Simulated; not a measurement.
**What a change of settings does: ScS**

First run: DFT, PBEsol, PAW with the program's default frozen-core files, scalar-relativistic.

Command: `dft run input.yaml --threads 1 --pin off --max-ram 2048MiB --backend cpu --events-out ev --progress --plain --runs-dir out` It took 1.9 s on 1 thread of Arm Neoverse V1, on a shared host, peak memory 0.29 GiB.

```yaml
crystal:
  lattice:
    - [0.0, 2.583, 2.583]
    - [2.583, 0.0, 2.583]
    - [2.583, 2.583, 0.0]
  atoms:
    - { symbol: Sc, position: [0.5, 0.5, 0.5] }
    - { symbol: S, position: [0.0, 0.0, 0.0] }
kpoints:
  mp_grid: { grid: [8, 8, 8] }
scf:
  occupations: { method: fermi_dirac, width: 0.03 }
hamiltonian:
  xc: pbesol
  pseudopotentials: { kind: paw }
output:
  forces: true
  stress: true
  eigenvalues: true
  populations: true
  write_density: true
  write_potential: true
  elf: true
  volumetric_format: npy
```

The cell is entry 1539525 of the Crystallography Open Database, unrelaxed.

This run: the undistorted cell.

It converges in 6 SCF iterations at a pressure of -1.11 GPa, cutoff 420 eV.

The input is then changed:

```diff
   populations: true
-  write_density: true
-  write_potential: true
-  elf: true
-  volumetric_format: npy
+basis:
+  ecutrho_ratio: 4
+  ecutwfc: "700 eV"
```

Problem. What does the second run give?

Solution. It converges in 6 SCF iterations at a pressure of -1.11 GPa, cutoff 700 eV, free energy -0.5 meV/atom against the first run's. Results part of its log:
```
SCF 1 converged in 6 iterations: F = -3000.269360 eV  dr2 = 8.88e-9
  greatest PAW one-centre occupation: 0.998 electrons in one spin orbital (limit 2), on the Sc atom at site 0 (counted from 0), in its partial waves of l = 0
SCF converged after 6 iterations
Free energy (F): -3000.269360 eV
Harris-Foulkes:  -3000.269360 eV  (|F-HF|=5.97e-9)
Internal energy: -3000.262592 eV  (E = F + TS)
E sigma→0 (E₀):  -3000.265976 eV
Entropy (-TS):   -0.006768 eV (-3.384 meV/atom)
Fermi energy:    12.349044 eV
--- Per-component energies (eV) ---
  E_band       = -124.376311
  E_kinetic    = 373.259082
  E_local      = -857.754951  (includes V_loc(G=0)·N_el)
  E_nonlocal   = 111.932903
  E_hartree    = 294.719581
  E_xc         = -202.447727
  E_vxc        = -219.938270  (∫ρ·V_xc dr)
  E_paw        = -1516.473501  (= ΣΔE_a)
  E_vpaw       = -121.315924  (= ΣTr[D̂ρ^β])
  E_aug_tail   = 0.000000  (compensation charges beyond the density's cutoff)
  E_ewald      = -1203.688952
  E_core_change = 0.190974  (= ΣΔE_core)
  E_smearing   = -0.006768  (= −TS)
  E_closure    = -0.000000  (closes the sum)
  Σ components = -3000.269360   (vs F -3000.269360, Δ=0.00e0)
--- Forces (eV/Å), atoms counted from 1 ---
  atom   1  Sc     0.00000000     0.00000000     0.00000000
  atom   2  S     -0.00000000     0.00000000     0.00000000
  max |Σ_I F_I| component: 6.00e-29 eV/Å
--- Stress (GPa, compression-positive) ---
       -1.110321      -0.000000       0.000000
        0.000000      -1.110321       0.000000
        0.000000       0.000000      -1.110321
  P = ⅓ Tr σ = -1.1103 GPa (-11.103 kbar)
--- Band table (eV; the first three rows and the last of 29) ---
  k-point 0: bands = ["-37.6850", "-16.3896", "-16.3896", "-16.3896", "-3.2007", "9.4181", "9.4181", "9.4181", "12.0268", "12.0268", "12.0268", "12.5435", "12.5435", "14.9447", "20.9079", "22.6930", "22.6930"]
  k-point 1: bands = ["-37.6824", "-16.4204", "-16.3923", "-16.3923", "-3.0237", "8.4096", "8.9127", "8.9127", "12.2936", "12.2936", "12.3014", "13.2507", "13.2507", "15.7541", "20.6620", "22.3574", "22.3574"]
  k-point 2: bands = ["-37.6760", "-16.4936", "-16.3988", "-16.3988", "-2.5566", "6.7189", "8.1170", "8.1170", "12.7024", "12.9180", "12.9180", "14.7162", "14.7162", "16.8407", "20.1631", "21.0612", "21.0612"]
  k-point 28: bands = ["-37.6612", "-16.5025", "-16.5025", "-16.4624", "-1.8311", "6.5815", "6.5815", "6.9426", "13.1625", "13.1625", "14.3072", "14.7181", "14.7518", "19.4448", "19.9734", "19.9734", "20.4880"]
--- Löwdin populations: 2 sites ---
  site symbol       q [e]
     0     Sc     10.5097
     1      S      6.3733
  spilling = 0.006884 (of n_electrons = 17.000000)
```
